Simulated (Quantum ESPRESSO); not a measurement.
ZrH2 under changes of volume

One of the cells (9.323 Å³/atom); the others are scaled copies at fixed shape and fractional positions:

```
Zr H
1.0
     0.00000    2.40923    2.40923
     2.40923    0.00000    2.40923
     2.40923    2.40923    0.00000
Zr H
1 2
Direct
  0.00000 0.00000 0.00000
  0.25000 0.25000 0.25000
  0.75000 0.75000 0.75000
```

The cell is a database's computed one.

- Program: Quantum ESPRESSO 7.5
- Functional: PBE
- Potentials or basis: SSSP 1.3 efficiency PBE
- Cutoff: 816 eV
- Density cutoff: 6531 eV
- k mesh: 10 × 10 × 10
- Occupations: fermi-dirac, width 0.05 eV
- Spin: no spin polarisation

```tsv
volume (Å³/atom)	energy over the lowest point (meV/atom)	pressure (GPa)
8.763	?	?
8.950	4.21	4.8
9.136	0.43	1.8
9.323	0.00	-1.0
9.509	2.59	-3.4
9.696	7.91	-5.7
9.882	15.70	-7.7
```

Question: What does the run at 8.763 Å³/atom give?

Answer: Energy over the lowest point 11.67 meV/atom; pressure 8.1 GPa.

Worked out: A Birch-Murnaghan fit of order 3 (a polynomial in V^(-2/3)) to the other rows has its minimum at 9.25 Å³/atom with B0 = V·E''(V) = 134 GPa and B' = 4.0. It gives 11.72 meV/atom at 8.763 Å³/atom, against the run's 11.67, and -dE/dV = 8.1 GPa, against 8.1.

Energies are extrapolated to zero smearing.

Cost: 7 timed runs behind this (PBE single point; inputs of 3 atoms) needed 11 to 18 s of wall time each (median 11 s), on one thread of Arm Neoverse V1. Launch command: `OMP_NUM_THREADS=1 pw.x -in pw.in > pw.out`. The hosts were shared with other jobs.
